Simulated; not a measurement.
The cell is Na₃PS₄ (I-43m) from a database of computed structures; cell and atoms were relaxed with r2SCAN. It is cubic, I-43m (No. 217); conventional cell a = 6.972 Å, 21.18 Å³ an atom. Around Na lie 4 S at 2.85 Å; around P lie 4 S at 2.06 Å; around S lie 1 P at 2.06 Å and 3 Na at 2.85 Å.

```xyz
8
Lattice="-3.4862 3.4862 3.4862 3.4862 -3.4862 3.4862 3.4862 3.4862 -3.4862" Properties=species:S:1:pos:R:3 pbc="T T T"
Na    3.4862    0.0000    0.0000
Na    0.0000    0.0000    3.4862
Na    0.0000    3.4862    0.0000
P     0.0000    0.0000    0.0000
S    -1.1896    1.1896    1.1896
S     2.2965    2.2965    2.2965
S     1.1896    1.1896   -1.1896
S     1.1896   -1.1896    1.1896
```

3 runs of the program on this cell differ in the functional (and in the settings that go with it). Levels are in eV from each run's valence top; v1 is the last filled band, c1 the first empty one.

Run A, mean stress +0.1 GPa (compression positive):
```tsv
point	v4	v3	v2	v1	c1	c2
Γ	-1.67	-0.93	-0.93	-0.93	4.12	6.10
H	-2.22	0.00	0.00	0.00	3.39	5.45
N	-1.51	-0.83	-0.75	-0.42	4.41	4.90
```

Run B, mean stress 0.0 GPa (compression positive):
```tsv
point	v4	v3	v2	v1	c1	c2
Γ	-1.70	-0.93	-0.93	-0.93	4.81	6.85
H	-2.25	0.00	0.00	0.00	4.11	6.18
N	-1.52	-0.84	-0.76	-0.42	5.14	5.63
```

Run C, mean stress 0.0 GPa (compression positive):
```tsv
point	v4	v3	v2	v1	c1	c2
Γ	-1.58	-0.92	-0.92	-0.92	3.64	5.27
H	-2.14	0.00	0.00	0.00	2.69	4.77
N	-1.47	-0.82	-0.71	-0.40	3.68	4.23
```

Question: Match the runs to r2SCAN, HSE06, PBE0.

Answer: A is HSE06, B is PBE0, C is r2SCAN. In order of the gap: r2SCAN 2.69, HSE06 3.39, PBE0 4.11 eV.

The values are computed, spin-unpolarised, and not measurements.

The stress of a hybrid is loosely converged in these runs.

The meshes of the hybrids are coarse, so their gaps aren't converged to the digits shown.

Wall-clock times with 8 atoms in the input: r2SCAN single point, 4.9 s; PBE band structure, 5.1 s; PBE relaxation, 6.2 s; r2SCAN relaxation, 13 s; PBE0 single point, 40 s; HSE06 single point, 40 s. They ran on 4 threads of Arm Neoverse V2. Launch command: `dft run input.yaml --threads 4 --pin off --max-ram 5529MiB --backend cpu --events-out ev --progress --plain --runs-dir out`. Each time covers all that its run computed. The hosts were shared, so the times are rough. The program was a development build.
